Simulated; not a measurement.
input.yaml

```yaml
crystal:
  lattice:
    - [3.2711504003, 0.0, 0.0]
    - [-1.6355752001, 2.8328993462, 0.0]
    - [0.0, 0.0, 44.7891756116]
  atoms:
    - { symbol: Se, position: [0.3333333333, 0.6666666667, 0.1674511731] }
    - { symbol: W, position: [0.6666666667, 0.3333333333, 0.2048244753] }
    - { symbol: Se, position: [0.3333333333, 0.6666666667, 0.2421977774] }
    - { symbol: Se, position: [0.6666666667, 0.3333333333, 0.3150389355] }
    - { symbol: W, position: [0.3333333333, 0.6666666667, 0.3524122376] }
    - { symbol: Se, position: [0.6666666667, 0.3333333333, 0.3897855398] }
    - { symbol: Se, position: [0.3333333333, 0.6666666667, 0.4626266978] }
    - { symbol: W, position: [0.6666666667, 0.3333333333, 0.5] }
    - { symbol: Se, position: [0.3333333333, 0.6666666667, 0.5373733022] }
    - { symbol: Se, position: [0.6666666667, 0.3333333333, 0.6102144602] }
    - { symbol: W, position: [0.3333333333, 0.6666666667, 0.6475877624] }
    - { symbol: Se, position: [0.6666666667, 0.3333333333, 0.6849610645] }
    - { symbol: Se, position: [0.3333333333, 0.6666666667, 0.7578022226] }
    - { symbol: W, position: [0.6666666667, 0.3333333333, 0.7951755247] }
    - { symbol: Se, position: [0.3333333333, 0.6666666667, 0.8325488269] }
basis:
  ecutwfc: 420
kpoints:
  mp_grid: { grid: [9, 9, 1] }
hamiltonian:
  xc: pbesol
scf:
  occupations: { method: gaussian, width: 0.05 }
  max_iter: 53
output:
  forces: true
  stress: true
  eigenvalues: true
efield:
  axis: 3
  dipole_correction: true
  ramp_width: 0.04
  ramp_position: 0.783
```

Command:
```bash
dft run input.yaml --threads 2 --pin off --max-ram 5120MiB --backend cpu --events-out ev --progress --plain --runs-dir out
```

Computed with DFT PBEsol, scalar-relativistic, plane waves, PAW.

Part of what the program printed, abridged:

```
Pseudopotentials: kind: paw
Pseudopotential: Se, paw, valence charge 16, recommended cutoff 420 eV (normal)
Pseudopotential: W, paw, valence charge 14, recommended cutoff 420 eV (normal)
Functional definition: PBEsol
Crystal: 15 atoms, lattice volume = 415.054 Å³
Basis set: ecut = 420 eV, 8285 PW (Γ), exchange–correlation on 48×48×600 points (8 copies of the dense FFT grid, shifted against one another)
Bands: 138, of which v1, the nominal top of the filled ones, is band 115 counted from 1 (114 counted from 0)
Symmetry: 6 space group operations
k-points: 12 of 81 (time reversal used)
Initial density: superposition of atomic densities (neutral atoms: chi_scale 0, normalization atom), corrected by the library's trained network
Initial wavefunctions: pseudopotential atomic-orbital guess
Functional: x = pbesol(κ = 0.804, μ = 0.12345679), c = pbesol(β = 0.046)
Error: efield: ion 13 (W) at fractional coordinate 0.7952 along the field axis lies inside the sawtooth ramp with 2 of the planes that the density is read on at each end, [0.7763, 0.8297] — the ramp must sit in vacuum (an ion there feels the fictitious reversed slope); set or move the ramp (efield.ramp_position / ramp_width) or move the geometry
```

The program refused the input.

Time: 0.4 s on 2 threads of Intel(R) Xeon(R) 6975P-C (Granite Rapids), with other jobs on the host, peak memory 0.61 GiB.

Spin–orbit coupling is left out, which can shift energies with elements as heavy as these.